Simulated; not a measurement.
6 insulators and semiconductors (one withheld from the table), relaxed with r2SCAN and computed, in order of their electronic dielectric constant. Calculated for a static, non-magnetic cell.

```
             solid  mean ε∞, r2SCAN  gap, r2SCAN (eV)  gap, HSE06 (eV)  gap, PBE0 (eV)  PBE0 − HSE06 (eV)
        KF (Fm-3m)              1.9              6.91             8.26            9.04              +0.78
     Rb2Te (Fm-3m)              3.2              2.29             2.66            3.33              +0.67
       CaC2 (Immm)              3.7              2.75             3.78            4.52              +0.74
      MgTe (F-43m)              5.0              3.10             3.27            3.90              +0.63
RbBa4Sb3O (I4/mcm)              6.9              1.21             1.56            2.22              +0.66
```

**Question.** KI (P6_3/mmc) has a = 4.899 Å, c = 8.591 Å and an r2SCAN gap of 4.50 eV. Estimate its row.

**Answer.**
```json
{"solid": "KI (P6_3/mmc)", "mean ε∞, r2SCAN": "2.7", "gap, r2SCAN (eV)": "4.50", "gap, HSE06 (eV)": "4.85", "gap, PBE0 (eV)": "5.54", "PBE0 − HSE06 (eV)": "+0.69"}
```

HSE06 opens the r2SCAN gap by 0.16 to 1.36 eV; the correlation with 1/ε∞ is 0.69, and six solids can't settle a trend.

Spin-orbit coupling is left out, which matters wherever the heavy atoms make up the band edges.

The meshes of the hybrids are coarse, so their gaps aren't converged to the digits shown.

For a response run the program warns that the ground state's bands aren't all converged, so ε∞ carries an extra error.

Cost: 47 timed runs behind this (inputs of 2 to 18 atoms) needed 1.8 s to 4.2 min of wall time each (median 14 s), on 2 to 4 threads of various AMD EPYC and Arm Neoverse processors, plus one NVIDIA H100 GPU for 7 of the runs. The hosts were shared with other jobs. The program was a development build.
